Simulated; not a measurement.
## FeSi2: frozen-core PAW against all-electron methods

```
Fe Si
1.0
     2.68400    0.00000    0.00000
     0.00000    2.68400    0.00000
     0.00000    0.00000    5.12800
Fe Si
1 2
Cartesian
  0.0000 0.0000 0.0000
  1.3420 1.3420 1.3846
  1.3420 1.3420 3.7434
```

Atom numbers follow the list: Fe1, Si2, Si3.

The cell is COD entry 9016134, as deposited and not checked against the literature; nothing was relaxed. It differs from other determinations.

Methods: DFT, PBE, PAW with the program's default frozen-core files, scalar-relativistic; DFT, PBE, all-electron PAW with datasets made for the crystal, scalar-relativistic; DFT, PBE, all-electron LAPW, scalar-relativistic.

For PAW: a Γ-centred 14×14×7 k mesh, Fermi–Dirac smearing of 0.08 eV, cutoff 420 eV, spin-polarised from start moments Fe1 3 μB (the moments died away, and the run ended non-magnetic). The crystal-made all-electron datasets (AE datasets) take a cutoff of 320 eV at this cell. LAPW targets a basis error of 0.5 meV/atom. The runs share mesh, smearing and spin set-up. Plane-wave (PAW) pressures include the program's estimate of the Pulay term.

Stress and pressure are positive in compression.

Levels count from the Fermi level.

| quantity | PAW | AE datasets | LAPW |
| --- | --- | --- | --- |
| pressure (GPa) | 3.65 | 3.68 | 3.67 |
| stress xx (GPa) | 4.34 | 4.38 | 4.37 |
| stress zz (GPa) | 2.27 | 2.27 | 2.27 |
| force on Si2, z (eV/Å) | 0.467 | 0.468 | 0.467 |
| highest filled level at Γ (eV) | -0.685 | -0.681 | -0.681 |
| lowest empty level at Γ (eV) | 4.543 | 4.540 | 4.540 |
| highest filled level at R (eV) | -1.126 | -1.127 | -1.127 |
| lowest empty level at R (eV) | 0.604 | 0.604 | 0.604 |

Run times: 3 timed runs behind this (inputs of 3 atoms) needed 34 s to 3.7 min of wall time each, on one thread of Intel Xeon 6975P-C (Granite Rapids), where recorded. Some hosts were shared, and the program was a development build.
